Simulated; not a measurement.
# GeTe: single points about a listed cell

Computed with an electronic-structure code (DFT PBE, scalar-relativistic, plane waves, PAW, unless a step's input says otherwise).

## Step 1: Starting point

Symmetry: R3m, No. 160, trigonal system. The conventional cell has a = 4.189 Å, b = 4.189 Å, c = 11.037 Å, α = 90.00°, β = 90.00°, γ = 120.00°. Ge (site symmetry 3m) has 3 Te at 2.81 Å as nearest neighbours. Te (site symmetry 3m) is surrounded by 3 Ge at 2.81 Å.

Coordinates:

```
Ge Te
1.0
     2.09449    1.20926    3.67903
    -2.09449    1.20926    3.67903
     0.00000   -2.41851    3.67903
Ge Te
1 1
Direct
  0.99222 0.99222 0.99222
  0.52878 0.52878 0.52878
```

The structure comes from the Materials Project (structure only).

## Step 2: A distortion that keeps the symmetry

The change: strain xx, yy, zz, yz, xz, xy = -3.1, -3.1, +5.9, +0.0, +0.0, +0.0 %; atoms moved by 0.03 Å root mean square, at most 0.03 Å.

Input file input.yaml:

```yaml
crystal:
  lattice:
    - [2.0289148089, 1.1713945111, 3.8949478081]
    - [-2.0289148089, 1.1713945111, 3.8949478081]
    - [0.0, -2.3427890222, 3.8949478081]
  atoms:
    - { symbol: Ge, position: [0.9949413009, 0.9949413009, 0.9949413009] }
    - { symbol: Te, position: [0.5260586991, 0.5260586991, 0.5260586991] }
basis:
  ecutwfc: 420
kpoints:
  mp_grid: { grid: [12, 12, 12] }
hamiltonian:
  xc: pbe
scf:
  occupations: { method: gaussian, width: 0.05 }
output:
  forces: true
  stress: true
  eigenvalues: true
```

Run with:

```sh
dft run input.yaml --threads 1 --pin off --max-ram 3584MiB --backend cpu --events-out ev --progress --plain --runs-dir out
```

**Question.** How long does this run take on 1 thread of Intel Xeon Platinum 8488C (Sapphire Rapids), shared host, and how much memory does it need?

About 11 s, with a peak of 0.63 GiB.
